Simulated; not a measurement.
# Nb (Im-3m): settings compared

The runs below take Nb through single point, relaxation of cell and atoms, with r2SCAN0, r2SCANh, HSEsol, PBE0, PBEsol0.

Program: an electronic-structure code. These are calculated values, not measurements. Logs are shortened: lines on timing, memory, paths and dates and some standing lists are left out, and cuts for length are marked.

## Step 1: The crystal as given

The structure is cubic, space group Im-3m (No. 229). Conventional cell: a = 3.328 Å, b = 3.328 Å, c = 3.328 Å, α = 90.00°, β = 90.00°, γ = 90.00°. Nb (site symmetry m-3m) has 8 Nb at 2.88 Å as nearest neighbours.

## Step 2: Single point, r2SCAN0

input.yaml reads:

```yaml
crystal:
  lattice:
    - [-1.66395, 1.66395, 1.66395]
    - [1.66395, -1.66395, 1.66395]
    - [1.66395, 1.66395, -1.66395]
  atoms:
    - { symbol: Nb, position: [0.0, 0.0, 0.0] }
hamiltonian:
  xc: r2scan0
  pseudopotentials: { kind: paw }
kpoints:
  mp_grid: { grid: [6, 6, 6] }
scf:
  occupations: { method: fermi_dirac, width: 0.05 }
output:
  forces: true
  stress: true
  eigenvalues: true
```

Potentials or basis: built-in PAW.

On the command line:

```sh
> dft run input.yaml --threads 2 --pin off --max-ram 5632MiB --backend cpu --events-out ev --progress --plain --runs-dir out
```

Log:

```text
Warning: output.stress: scf.convergence.dr2_threshold = 1e-7 eV (the SCF's general default) is looser than the 1e-10 eV advised for a printed stress (1e-10 eV for each atom of the cell: 1). What an SCF threshold leaves in a stress goes as its square root, and in the free energy as the threshold itself, and one threshold admits the most on a small cell: of the crystals measured, under no hybrid functional and no lock of the moments, on runs that ended without the residual-converged pass, on stresses that held no estimate of that error, the worst erred by over 100 MPa in a component at 1e-7 eV an atom and by under 5 at 1e-10. Set scf.convergence.dr2_threshold to 1e-10 eV or tighter. The threshold is an SCF's pass mark: one that does not reach it within its budget of iterations ends unconverged, or closes short of it on a stop that the run arms, and scf.convergence.dr2_threshold's page says what that costs each kind of run
Warning: output.stress: scf.exx.energy_threshold = 1e-6 eV is looser than the 1e-8 eV advised for a stress under a hybrid functional (1e-8 eV for each atom of the cell: 1). Every SCF of the exchange loop can meet its threshold on dr2 while the loop round them stops early: no threshold on dr2 bounds what that leaves in the stress. Set scf.exx.energy_threshold to 1e-8 eV or tighter. The threshold is the loop's pass mark: a loop that does not reach it within its budget of cycles ends unconverged, and scf.exx.energy_threshold's page has the law
Warning: RAYON_NUM_THREADS=2 ignored (pool sized by the plan → 2); use --threads N
Engine: dft, x86_64-unknown-linux-gnu
Pseudopotentials: kind: paw
Pseudopotential: Nb, paw, valence charge 13, recommended cutoff 500 eV (meta_gga), Nb.paw
Functional definition: r2SCAN0
  parameter a = 0.25
  parameter k0 = 0.174
  parameter k1 = 0.065
  parameter a1 = 4.9479
  exchange = (1 - a)*r2scan_x(k0 = k0, k1 = k1, a1 = a1) + a*exact_x
  correlation = r2scan_c
Crystal: 1 atoms, lattice volume = 18.428 Å³
Basis set: ecut = 500 eV, 459 PW (Γ), exchange–correlation on 96×96×96 points (64 copies of the dense FFT grid, shifted against one another)
Bands: 11, of which v1, the nominal top of the filled ones, is band 7 counted from 1 (6 counted from 0)
Symmetry: 48 space group operations
Space group: Im-3m (ITA 229), of the structure as read, at distance tolerance 2.6e-5 Å
k-points: 16 of 216
Non-local potential: Nb, projectors of the file, l = 0: 3, l = 1: 2, l = 2: 2, l = 3: 1
PAW form: soft (Blöchl's): semilocal exchange-correlation on the pseudo side does not see the compensation charge
PAW frozen core: Nb, regenerated for the run's functional, and the local potential with it (the file was generated under x = pbe(κ = 0.804, μ = 0.2195149727645171), c = pbe(β = 0.06672455060314922))
PAW one-centre angular grid: Nb, 590 points (default); XC on 160 Gauss nodes
Initial density: superposition of atomic densities (neutral atoms: chi_scale 0, normalization atom), corrected by the library's trained network
Initial wavefunctions: pseudopotential atomic-orbital guess
Functional: x = r2scan, c = r2scan; τ floored in thin density (d = 2e-4 eV/Å³), warm-up for x = 0.75 r2scan + 0.25 exact, c = r2scan; τ floored in thin density (d = 2e-4 eV/Å³)
SCF iter   1: F=—  HF=-4563.601976 eV  |F-HF|=—  |Δ(HF+E_count)|=         —  Δρ=1.03e-2  dr2=8.81e-3  dr2_τ=8.44e-3  ethr=1.77e-3  ⟨swp⟩=6.8  Hψ=697  notcnv=0
preconditioner: auto → none  [insulator: Δε(μ)=0.284 eV  Ē_g=7.873 eV  σ=0.050 eV  W_gap=0.86  n_scr=0 (ndim 8)  ℏωp=19.3 eV  f_vac=0.000  D(μ)=0.84/eV (n_scr^D=12)]
SCF iter   2: F=—  HF=-4563.602011 eV  |F-HF|=—  |Δ(HF+E_count)|=   3.53e-5  Δρ=4.40e-3  dr2=9.40e-4  dr2_τ=2.33e-4  ethr=6.78e-5  ⟨swp⟩=3.1  Hψ=399  notcnv=0  defer=1
iter 3 solved again at ethr=5.13e-7 eV; its pass at ethr=7.23e-6 eV (dr2=6.67e-5 eV) is discarded
SCF iter   3: F=—  HF=-4563.602203 eV  |F-HF|=—  |Δ(HF+E_count)|=   1.92e-4  Δρ=1.18e-3  dr2=6.39e-5  dr2_τ=1.25e-5  ethr=5.13e-7  ⟨swp⟩=2.2  Hψ=579  notcnv=0
SCF iter   4: F=—  HF=-4563.602228 eV  |F-HF|=—  |Δ(HF+E_count)|=   2.49e-5  Δρ=9.91e-5  dr2=5.13e-7  dr2_τ=1.65e-7  ethr=4.91e-7  ⟨swp⟩=2.5  Hψ=297  notcnv=0
SCF iter   5: F=—  HF=-4563.602229 eV  |F-HF|=—  |Δ(HF+E_count)|=   8.44e-7  Δρ=2.50e-5  dr2=3.37e-8  dr2_τ=8.64e-8  ethr=3.95e-9  ⟨swp⟩=3.0  Hψ=375  notcnv=0
SCF iter   6: F=—  HF=-4563.602229 eV  |F-HF|=—  |Δ(HF+E_count)|=   5.51e-9  Δρ=4.66e-6  dr2=9.93e-10  dr2_τ=1.94e-9  ethr=2.59e-10  ⟨swp⟩=2.1  Hψ=286  notcnv=0
SCF iter   7: F=-4563.602229 eV  HF=-4563.602229 eV  |F-HF|=2.73e-12  |Δ(HF+E_count)|=  8.79e-10  Δρ=3.68e-7  dr2=7.75e-12  dr2_τ=1.25e-11  ethr=7.64e-12  ⟨swp⟩=3.0  Hψ=365  notcnv=0
SCF 1 converged in 7 iterations: F = -4563.602229 eV  dr2 = 7.75e-12
Initial density: handed on by an earlier stage of this run
Initial wavefunctions: those handed on with the density
Functional: x = 0.75 r2scan + 0.25 exact, c = r2scan; τ floored in thin density (d = 2e-4 eV/Å³)
Frozen-core exchange: fock
iter 1 solved again at ethr=1.05e-4 eV; its pass at ethr=1.00e-1 eV (dr2=1.37e-2 eV) is discarded
SCF iter   1: F=—  HF=-4562.465264 eV  |F-HF|=—  |Δ(HF+E_count)|=         —  Δρ=8.33e-3  dr2=1.57e-2  dr2_τ=1.17e-3  ethr=1.05e-4  ⟨swp⟩=3.7  Hψ=739  notcnv=0
preconditioner: auto → none  [insulator: Δε(μ)=0.707 eV  Ē_g=9.515 eV  σ=0.050 eV  W_gap=0.94  n_scr=0 (ndim 8)  ℏωp=19.3 eV  f_vac=0.000  D(μ)=0.52/eV (n_scr^D=0)]
SCF iter   2: F=—  HF=-4562.458595 eV  |F-HF|=—  |Δ(HF+E_count)|=   6.67e-3  Δρ=2.03e-3  dr2=1.04e-3  dr2_τ=4.33e-4  ethr=1.05e-4  ⟨swp⟩=3.0  Hψ=405  notcnv=0
SCF iter   3: F=—  HF=-4562.458493 eV  |F-HF|=—  |Δ(HF+E_count)|=   1.02e-4  Δρ=7.92e-4  dr2=5.75e-4  dr2_τ=5.23e-6  ethr=3.59e-6  ⟨swp⟩=3.0  Hψ=337  notcnv=0
SCF iter   4: F=—  HF=-4562.463018 eV  |F-HF|=—  |Δ(HF+E_count)|=   4.53e-3  Δρ=1.09e-3  dr2=2.42e-4  dr2_τ=8.63e-6  ethr=2.92e-7  ⟨swp⟩=4.0  Hψ=436  notcnv=0
SCF iter   5: F=—  HF=-4562.462938 eV  |F-HF|=—  |Δ(HF+E_count)|=   8.03e-5  Δρ=8.21e-5  dr2=2.41e-5  dr2_τ=2.92e-7  ethr=2.92e-7  ⟨swp⟩=3.0  Hψ=385  notcnv=0
SCF iter   6: F=—  HF=-4562.463091 eV  |F-HF|=—  |Δ(HF+E_count)|=   1.53e-4  Δρ=2.62e-4  dr2=8.51e-6  dr2_τ=7.42e-7  ethr=2.26e-9  ⟨swp⟩=4.6  Hψ=592  notcnv=0  defer=1
SCF iter   7: F=-4562.463089 eV  HF=-4562.463089 eV  |F-HF|=1.07e-9  |Δ(HF+E_count)|=   2.03e-6  Δρ=1.30e-5  dr2=1.16e-7  dr2_τ=1.52e-8  ethr=2.26e-9  ⟨swp⟩=3.9  Hψ=422  notcnv=0
SCF 2 stopped early in 7 iterations: F = -4562.463089 eV  dr2 = 1.16e-7
hybrid outer 1: dexx = +5.510e-3 eV, tail = 5.30e-6 eV
Frozen-core exchange: fock
SCF iter   1: F=—  HF=-4562.463009 eV  |F-HF|=—  |Δ(HF+E_count)|=         —  Δρ=4.52e-5  dr2=2.47e-6  dr2_τ=1.52e-7  ethr=2.04e-7  ⟨swp⟩=3.6  Hψ=470  notcnv=0
preconditioner: auto → none  [insulator: Δε(μ)=0.720 eV  Ē_g=9.490 eV  σ=0.050 eV  W_gap=0.94  n_scr=0 (ndim 8)  ℏωp=19.3 eV  f_vac=0.000  D(μ)=0.52/eV (n_scr^D=0)]
SCF iter   2: F=—  HF=-4562.463009 eV  |F-HF|=—  |Δ(HF+E_count)|=   1.06e-8  Δρ=1.93e-5  dr2=2.39e-6  dr2_τ=1.08e-8  ethr=7.65e-10  ⟨swp⟩=2.9  Hψ=325  notcnv=0
SCF iter   3: F=—  HF=-4562.463066 eV  |F-HF|=—  |Δ(HF+E_count)|=   5.78e-5  Δρ=1.74e-5  dr2=6.26e-8  dr2_τ=6.93e-9  ethr=8.55e-11  ⟨swp⟩=4.2  Hψ=477  notcnv=0  defer=1
SCF iter   4: F=—  HF=-4562.463066 eV  |F-HF|=—  |Δ(HF+E_count)|=   9.00e-9  Δρ=7.20e-7  dr2=2.18e-8  dr2_τ=5.92e-12  ethr=8.55e-11  ⟨swp⟩=3.0  Hψ=365  notcnv=0
SCF iter   5: F=-4562.463066 eV  HF=-4562.463066 eV  |F-HF|=9.92e-10  |Δ(HF+E_count)|=   1.77e-7  Δρ=4.54e-6  dr2=2.63e-9  dr2_τ=2.69e-10  ethr=1.00e-12  ⟨swp⟩=4.4  Hψ=479  notcnv=0
SCF 3 converged in 5 iterations: F = -4562.463066 eV  dr2 = 2.63e-9
  Residual-converged pass: ⟨swp⟩=2.0  Hψ=205  notcnv=0  max |occ|·‖R‖ = 2.4e-6 eV (tolerance 2.4e-6 eV)  dr2=2.63e-9  dr2_τ=2.69e-10  dr2_onsite=8.30e-11  max |Δocc| = 2.4e-14
hybrid outer 2: dexx = +1.298e-7 eV, tail = 8.20e-9 eV, Δε = 6.61e-4 eV (about 2.43e-5 eV left of the loop's levels)
hybrid SCF converged: 2 outer / 12 inner (+7 warm-up), last move |dexx| = 1.30e-7 eV, tail = 8.20e-9 eV
Stability not checked: this state was not tested for a lower state beside it, because the functional holds exact exchange (a hybrid, or Hartree-Fock), whose exchange loop this test does not read (fock_operator; see scf.lower_state_search)
Free energy (F): -4562.463066 eV
Frozen-core exchange: fock
Harris-Foulkes:  -4562.463066 eV  (|F-HF|=9.92e-10)
Internal energy: -4562.457824 eV  (E = F + TS)
E sigma→0 (E₀):  -4562.460445 eV
Entropy (-TS):   -0.005242 eV (-5.242 meV/atom)
Fermi energy:    17.406238 eV
--- Per-component energies (eV) ---
  E_band       = -110.132955
  E_kinetic    = 392.657865
  E_local      = -701.248695  (includes V_loc(G=0)·N_el)
  E_nonlocal   = 118.361542
  E_hartree    = 216.832472
  E_xc         = -131.304560
  E_vxc        = -180.107217  (∫ρ·V_xc dr)
  E_exx        = -41.215444  (= α·E_x^exact, valence–valence)
  E_paw        = -3085.414552  (= ΣΔE_a)
  E_vpaw       = -101.179748  (= ΣTr[D̂ρ^β])
  E_aug_tail   = 0.000004  (compensation charges beyond the density's cutoff)
  E_vtau       = 10.150213  (kinetic-family band-sum trace: ∫τ·v_τ [+ j·A + Jᵃ·Aᵃ] dr)
  E_ewald      = -1330.601953
  E_core_change = -0.524503  (= ΣΔE_core)
  E_smearing   = -0.005242  (= −TS)
  E_closure    = -0.000000  (closes the sum)
  Σ components = -4562.463066   (vs F -4562.463066, Δ=0.00e0)
--- Forces (eV/Å), atoms counted from 1 ---
  atom   1  Nb     0.00000000     0.00000000    -0.00000000
  max |Σ_I F_I| component: 1.64e-32 eV/Å
--- Stress (GPa, compression-positive) ---
       -9.938028       0.000000       0.000000
        0.000000      -9.938028      -0.000000
       -0.000000       0.000000      -9.938028
  P = ⅓ Tr σ = -9.9380 GPa (-99.380 kbar)
--- Band table (eV; the first three rows and the last of 16) ---
  k-point 0: bands = ["-42.5751", "-15.8834", "-15.8834", "-15.8834", "9.6850", "18.1866", "18.1866", "18.1866", "21.9506", "21.9506", "32.9225"]
  k-point 1: bands = ["-42.5069", "-16.2941", "-16.0086", "-15.8886", "10.8896", "16.8217", "17.7484", "19.4400", "21.2080", "21.9262", "33.5745"]
  k-point 2: bands = ["-42.3699", "-17.0586", "-16.2441", "-15.8937", "12.5341", "15.3438", "17.7905", "21.5815", "22.2278", "22.5542", "31.8170"]
  k-point 15: bands = ["-42.1104", "-16.9088", "-16.9088", "-16.9088", "12.5790", "12.5790", "24.1087", "24.1087", "24.1087", "27.4270", "27.4270"]
```

It took 9.5 s on 2 threads of Intel Xeon at 2.70GHz, shared host; peak memory 0.69 GiB.

What came out:

| Property | Result |
| --- | --- |
| Free energy | -4562.4631 eV |
| Pressure | -9.9 GPa |
| Band gap on the k mesh | none (metal or under the smearing width) |

Levels at points of the mesh, in eV from the Fermi level:
| k point | band 3 | band 4 | band 5 | band 6 | band 7 | band 8 | band 9 | band 10 |
| --- | --- | --- | --- | --- | --- | --- | --- | --- |
| (0.00, 0.00, 0.00) | -33.29 | -33.29 | -7.72 | 0.78 | 0.78 | 0.78 | 4.54 | 4.54 |
| (0.00, 0.00, -0.50) | -33.76 | -33.30 | -4.99 | -2.61 | 2.33 | 4.46 | 5.22 | 7.56 |
| (-0.50, -0.50, -0.50) | -34.32 | -34.32 | -4.83 | -4.83 | 6.70 | 6.70 | 6.70 | 10.02 |

Caveat: the k mesh is coarse (spacing up to 0.45 Å⁻¹), so the values aren't converged, least of all with exact exchange; the PAW data sets come from PBE, with cores solved anew for the run's functional, which leaves a small shift of forces and pressure; the thresholds are loose for stress.

(Part 1 of 2 ends here.)
